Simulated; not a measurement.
**CsAuC₂: what symmetry allows forces and stress to be**

```yaml
crystal:
  lattice:
    - [4.80496, 0.00000, 0.00000]
    - [0.00000, 4.80496, 0.00000]
    - [0.00000, 0.00000, 5.62522]
  atoms:
    - { symbol: Cs, position: [0.50000, 0.50000, 0.43023] }
    - { symbol: C, position: [0.00000, 0.00000, 0.67587] }
    - { symbol: C, position: [0.00000, 0.00000, 0.40868] }
    - { symbol: Au, position: [0.00000, 0.00000, 0.98522] }
```

Method: DFT PBEsol, scalar-relativistic, plane waves, PAW.

Plane waves to 420 eV, a k mesh through Γ of 6×6×6 on the computed 4-atom cell and Gaussian smearing (0.02 eV); no spin polarisation.

This distorted cell has space group P4mm, with 8 operations.

Task: Without a calculation: in which directions can each atom feel a force?

Result: A force must be left unchanged by every operation that keeps its atom in place, so it lies in the space that those operations leave fixed. Atoms that the group maps onto each other feel forces of one size.
```json
{"atom": "Cs1", "site symmetry": "4mm", "operations at the site": "8", "equivalent to atom": "1", "allowed force (Cartesian)": "along (0.00, 0.00, 1.00)"}
{"atom": "C2", "site symmetry": "4mm", "operations at the site": "8", "equivalent to atom": "2", "allowed force (Cartesian)": "along (0.00, 0.00, 1.00)"}
{"atom": "C3", "site symmetry": "4mm", "operations at the site": "8", "equivalent to atom": "3", "allowed force (Cartesian)": "along (0.00, 0.00, 1.00)"}
{"atom": "Au4", "site symmetry": "4mm", "operations at the site": "8", "equivalent to atom": "4", "allowed force (Cartesian)": "along (0.00, 0.00, 1.00)"}
```

That leaves 4 independent force components of 12, tied by 1 condition that the forces sum to zero, so 3 remain. A relaxation in this cell that keeps the symmetry moves the atoms in these directions alone.

Task: And the stress tensor?

Result: It must be invariant under the point group, which leaves 2 independent components: yz, xz, xy vanish; xx = yy.

Task: Do the computed values obey this?

Result: Yes. Forces (eV/Å):
```
Cs1   0.000   0.000   0.037
C2    0.000   0.000 -14.722
C3    0.000   0.000   7.268
Au4   0.000   0.000   7.418
```

Stress (GPa, compression positive, xx yy zz yz xz xy): -0.45 -0.45 -14.99 0.00 0.00 0.00. The program imposes the same operations on density, forces and stress, so this confirms the analysis and is no independent test of the calculation.

Spin–orbit coupling is left out, which can shift energies with elements as heavy as these.

Cost: the PBEsol single point behind this (4 atoms in its input) took 27 s on one thread (processor not recorded). Launch command: `dft run input.yaml --threads 1 --pin off --max-ram 1331MiB --backend cpu --events-out ev --progress --plain --runs-dir out`. The program was a development build.
